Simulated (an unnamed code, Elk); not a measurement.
## AlN: functional and spin–orbit coupling in an all-electron code

```yaml
crystal:
  lattice:
    - [0.00000, 1.97800, 1.97800]
    - [1.97800, 0.00000, 1.97800]
    - [1.97800, 1.97800, 0.00000]
  atoms:
    - { symbol: Al, position: [0.00000, 0.00000, 0.00000] }
    - { symbol: N, position: [0.50000, 0.50000, 0.50000] }
```

Atom numbers follow the list: Al1, N2.

The geometry is COD entry 1523095, unchecked; take it as a test cell.

Computed with DFT, PBE, all-electron APW+lo, Dirac cores, scalar-relativistic bands (Elk 11.2.3 with local patches).

Numerical set-up: a Γ-centred 10×10×10 k mesh, Fermi–Dirac smearing of 0.0272 eV, R·Kmax = 8 on the mean sphere radius, lmax = 10, no spin polarisation; local orbitals for empty d or f shells were added to the species files; the unnamed code's LAPW agrees with Elk's plain run of this crystal within 0.15 eV in the gap (where the two part, Elk's levels and gaps are left out).

Sphere radii are held at Al 1.88, N 1.54 bohr in all runs.

```json
{"run": "base (PBE)", "gap on the k mesh (eV)": "5.21", "sphere charge Al1 (e)": "10.846", "sphere charge N2 (e)": "5.982"}
{"run": "spin-orbit coupling on", "gap on the k mesh (eV)": "5.20", "sphere charge Al1 (e)": "10.846", "sphere charge N2 (e)": "5.982"}
{"run": "TB-mBJ exchange potential", "gap on the k mesh (eV)": "?", "sphere charge Al1 (e)": "?", "sphere charge N2 (e)": "?"}
```

Problem. Give the missing entry: row "TB-mBJ exchange potential", column "gap on the k mesh (eV)".

Solution. 6.55.

Problem. What belongs in the row "TB-mBJ exchange potential", column "sphere charge N2 (e)"?

Solution. 6.076.

Problem. What belongs in the row "TB-mBJ exchange potential", column "sphere charge Al1 (e)"?

Solution. 10.753.

TB-mBJ is a potential without an energy functional, made for band gaps.

Wall time with 2 atoms in the input: unnamed code, 7.7 s on one thread (processor not recorded). The unnamed code was a development build.
